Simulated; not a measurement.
One atom moved along a line in InGaN$_{2}$

These are results of an electronic-structure code, DFT r2SCAN, scalar-relativistic, plane waves, PAW, not measurements. Settings: plane waves to 500 eV, k-mesh 12×12×6 (Γ-centred), Gaussian smearing 0.05 eV. No spin polarisation. Energies are free energies at this smearing, counted from the undisturbed cell; pressure is positive in compression.

Zero of the scan (relaxed at this level; it needn't be the usual structure):

```
In Ga N
1.0
     3.35937    0.00000    0.00000
    -1.67969    2.90930    0.00000
     0.00000    0.00000    5.50489
In Ga N
1 1 2
Direct
  0.00000 0.00000 0.99764
  0.66667 0.33333 0.49549
  0.66667 0.33333 0.14619
  0.00000 0.00000 0.60229
```

Atom 4 (N) is moved by x along the Cartesian unit vector (0.000, -0.611, -0.791); the cell and all other atoms stay fixed.

```
  x (Å)  ΔE (meV/cell) force along x on the moved atoms (eV/Å) pressure (GPa) gap on the mesh (eV)
-0.4500         1354.1                                     6.54             9.5                  0.65
-0.2250          316.1                                     2.88             2.6                  0.68
 0.0000            0.0                                     0.00             0.0                  0.67
 0.1125           79.1                                    -1.42             0.2                  0.65
 0.3375          765.1                                    -4.87             4.3                  0.55
 0.4500         1436.3                                    -7.14             8.4                  0.47
```

Cost: 6 of the runs behind this (r2SCAN single point; inputs of 4 atoms) needed 25 to 52 s of wall time each (median 50 s), on one thread of AMD EPYC 7R43 (Zen 3). Launch command: `dft run input.yaml --threads 1 --pin off --max-ram 2560MiB --backend cpu --events-out ev --progress --plain --runs-dir out`. The hosts were shared, so the times are rough. The program was a development build.
